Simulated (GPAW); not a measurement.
CSO, 3 atoms in the cell. It takes space group R3m (No. 160, trigonal). Conventional cell: a = 6.588 Å, b = 6.588 Å, c = 6.071 Å, α = 90.00°, β = 90.00°, γ = 120.00°. Around S (site symmetry 3m) lie 1 C at 1.56 Å. O (site symmetry 3m) is surrounded by 1 C at 1.18 Å. C (site symmetry 3m) has 1 O at 1.18 Å as nearest neighbours. The cell comes from a database or a generator and needn't be the stable form of this composition.

| Quantity | Value |
| --- | --- |
| Program | GPAW 26.7.0 |
| Task | band structure |
| Functional | PBEsol |
| Potentials or basis | PAW data sets generated in the run's folder for this functional |
| Cutoff | 800 eV |
| Basis | pw |
| k mesh | 5 × 5 × 5 |
| Occupations | fermi-dirac, width 0.05 eV |
| Spin | no spin polarisation |
| Maxiter | 150 |
| Band path | GPZQGFP1Q1LZ |
| Band points | 100 |

Potentials or basis: PAW data sets generated in the run's folder for this functional, pw.

The run is started by

```bash
$ gpaw-setup -f PBEsol C O S
$ OMP_NUM_THREADS=1 python run.py
```

Hardware: 1 thread of Arm Neoverse V1, with other jobs on the host.

Question: How long does it take, and how much memory?

Answer: It took 2.5 min on 1 thread of Arm Neoverse V1, with other jobs on the host, peak memory 0.52 GiB. Counts: scf iterations 16, plane waves 3919, bands 17, k points 19.
